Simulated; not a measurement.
## Calculated with an electronic-structure code: ZrCl, relaxation

Input:

```yaml
crystal:
  lattice:
    - [1.713403, 2.967694, 0.0]
    - [-1.713403, 2.967694, 0.0]
    - [0.0, -1.978463, 8.930466]
  atoms:
    - { symbol: Cl, position: [0.3708, 0.3708, 0.1124] }
    - { symbol: Cl, position: [0.6292, 0.6292, 0.8876] }
    - { symbol: Zr, position: [0.1276, 0.1276, 0.3828] }
    - { symbol: Zr, position: [0.8724, 0.8724, 0.6172] }
  symmetry: { tolerance: 0.0003 }
kpoints:
  mp_grid: { grid: [7, 7, 7], shift: [0, 0, 0] }
magnetization:
  spin_polarized: false
scf:
  occupations: { method: fermi_dirac }
  lower_state_search: "off"
hamiltonian:
  pseudopotentials: { kind: paw }
  xc: pbe
basis:
  ecutwfc: 420
  fft_grid_basis: typed
relax:
  max_steps: 40
  cell: { p_target: 20.0 }
  f_tol: 0.03
output:
  forces: true
  stress: true
  eigenvalues: true
  bader: true
  populations: true
  elf: true
  write_potential: true
  volumetric_format: npy
  dos:
    e_range: [-12, 8]
    de: 0.05
    projected: { site_lists: { Cl: [Cl], Zr: [Zr] } }
checkpoint:
  read: saved_state
```

Run with:

```bash
dft run input.yaml --threads 2 --pin off --max-ram 3584MiB --backend cpu --events-out ev --progress --plain --runs-dir out
```

Origin of the cell: a database entry, scaled a little.

The smearing width isn't typed, so it takes its default of 0.1 eV.

The saved state is a converged single point of the same cell.

Steps («new basis» is an SCF on plane waves selected anew at the same cell):

```csv
step,ΔH (meV/atom),max force component (eV/Å),P (GPa),volume (Å³),SCF iterations,step was
1,0.0,5.279,-0.80,90.82,6,accepted
2,-809.2,2.673,0.42,83.78,7,accepted
3,-1110.5,0.427,19.50,74.16,8,accepted
4,-1108.2,0.413,22.06,71.81,7,rejected
5,-1114.7,0.005,19.64,73.55,10,accepted
6,-1114.7,0.003,20.11,73.31,5,accepted
7,-1114.7,0.000,19.99,73.36,5,accepted
8,-1114.5,0.000,19.99,73.36,6,new basis
```

Step 1, with forces in eV/Å:

```xyz
4
Lattice="1.713 2.968 0.000 -1.713 2.968 0.000 0.000 -1.978 8.930" Properties=species:S:1:pos:R:3:forces:R:3 pbc="T T T" step=1
Cl    0.000    1.978    1.004    0.000    0.000    4.082
Cl    0.000    1.978    7.927    0.000    0.000   -4.082
Zr    0.000    0.000    3.419    0.000    0.000   -5.279
Zr    0.000    3.957    5.512    0.000    0.000    5.279
```

Step 2, with forces in eV/Å:

```xyz
4
Lattice="1.673 2.898 0.000 -1.673 2.898 0.000 0.000 -1.932 8.638" Properties=species:S:1:pos:R:3:forces:R:3 pbc="T T T" step=2
Cl    0.000    1.932    1.112    0.000    0.000    2.673
Cl    0.000    1.932    7.526    0.000    0.000   -2.673
Zr    0.000    0.000    3.118    0.000    0.000   -1.371
Zr    0.000    3.864    5.520    0.000    0.000    1.371
```

Step 3, with forces in eV/Å:

```xyz
4
Lattice="1.616 2.798 0.000 -1.616 2.798 0.000 0.000 -1.865 8.202" Properties=species:S:1:pos:R:3:forces:R:3 pbc="T T T" step=3
Cl    0.000    1.865    1.220    0.000    0.000   -0.427
Cl    0.000    1.865    6.982    0.000    0.000    0.427
Zr    0.000    0.000    2.920    0.000    0.000    0.374
Zr    0.000    3.731    5.282    0.000    0.000   -0.374
```

Step 5, with forces in eV/Å:

```xyz
4
Lattice="1.613 2.795 0.000 -1.613 2.795 0.000 0.000 -1.863 8.155" Properties=species:S:1:pos:R:3:forces:R:3 pbc="T T T" step=5
Cl    0.000    1.863    1.181    0.000    0.000    0.004
Cl    0.000    1.863    6.974    0.000    0.000   -0.004
Zr    0.000    0.000    2.907    0.000    0.000   -0.005
Zr    0.000    3.726    5.248    0.000    0.000    0.005
```

Step 6, with forces in eV/Å:

```xyz
4
Lattice="1.612 2.792 0.000 -1.612 2.792 0.000 0.000 -1.861 8.145" Properties=species:S:1:pos:R:3:forces:R:3 pbc="T T T" step=6
Cl    0.000    1.861    1.178    0.000    0.000   -0.003
Cl    0.000    1.861    6.967    0.000    0.000    0.003
Zr    0.000    0.000    2.903    0.000    0.000    0.000
Zr    0.000    3.723    5.242    0.000    0.000    0.000
```

Step 8, with forces in eV/Å:

```xyz
4
Lattice="1.612 2.793 0.000 -1.612 2.793 0.000 0.000 -1.862 8.145" Properties=species:S:1:pos:R:3:forces:R:3 pbc="T T T" step=8
Cl    0.000    1.862    1.178    0.000    0.000    0.000
Cl    0.000    1.862    6.967    0.000    0.000    0.000
Zr    0.000    0.000    2.903    0.000    0.000    0.000
Zr    0.000    3.724    5.242    0.000    0.000    0.000
```

```yaml
Enthalpy_lowered_by: 1114.5 meV/atom
Volume_change: -19.22 %
Final_pressure: 19.99 GPa
Relaxation_steps_listed: 8
```

Caveats: no moments, though an odd count or open d shells may carry them; the database entry stands far from equilibrium and may be faulty; the k mesh is coarse if the cell is a metal; the relaxation held the start's symmetry, so the end may be a saddle point.

It ran for 34 s on 2 threads of Arm Neoverse V2 (shared host), peak memory 0.48 GiB, from a saved density.
